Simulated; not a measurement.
# Cd3Ga: do energies and stresses tell the same story?

The calculation used DFT r2SCAN, scalar-relativistic, plane waves, PAW.

Plane waves to 500 eV, a k mesh through Γ of 14×14×14 on the computed 4-atom cell and Gaussian smearing (0.10 eV); no spin polarisation.

Relaxed cell: I4/mmm, a = 4.360 Å, b = 4.360 Å, c = 8.811 Å, α = 90.00°, β = 90.00°, γ = 90.00°, 4 atoms in the primitive cell. Whether it is the stable form of this composition wasn't checked.

Energies at zero smearing and pressures from the stress tensor, at volumes with shape and atoms relaxed:
```tsv
V (Å³/atom)	E − E(first) (meV/atom)	P (GPa)
19.681	0.00	3.95
20.310	-11.05	1.77
20.938	-14.41	-0.01
21.566	-11.39	-1.49
22.194	-3.09	-2.69
```

**Question.** Check P = −dE/dV between neighbouring volumes, and get the bulk modulus from the pressures alone.

**Answer.** With 1 eV/Å³ = 160.2 GPa:
```json
{"middle V (Å³/atom)": "19.996", "−ΔE/ΔV (GPa)": "2.818", "mean P (GPa)": "2.860"}
{"middle V (Å³/atom)": "20.624", "−ΔE/ΔV (GPa)": "0.857", "mean P (GPa)": "0.881"}
{"middle V (Å³/atom)": "21.252", "−ΔE/ΔV (GPa)": "-0.768", "mean P (GPa)": "-0.748"}
{"middle V (Å³/atom)": "21.880", "−ΔE/ΔV (GPa)": "-2.118", "mean P (GPa)": "-2.090"}
```

The two differ by 0.04 GPa at most. The mean of two end pressures misses the average over a step by about ΔV² P″/12, up to 0.04 GPa here; with that taken off 0.01 GPa remains. Around V = 20.938 Å³/atom, the two neighbours give B = −V ΔP/ΔV = 20.938 × 3.26 / 1.256 = 54.3 GPa, against B0 = 54.1 GPa from the Birch–Murnaghan fit of the energies.

Cost: 6 runs of about 11 core-minutes in all, on Intel Xeon 6975P-C (Granite Rapids) (shared hosts).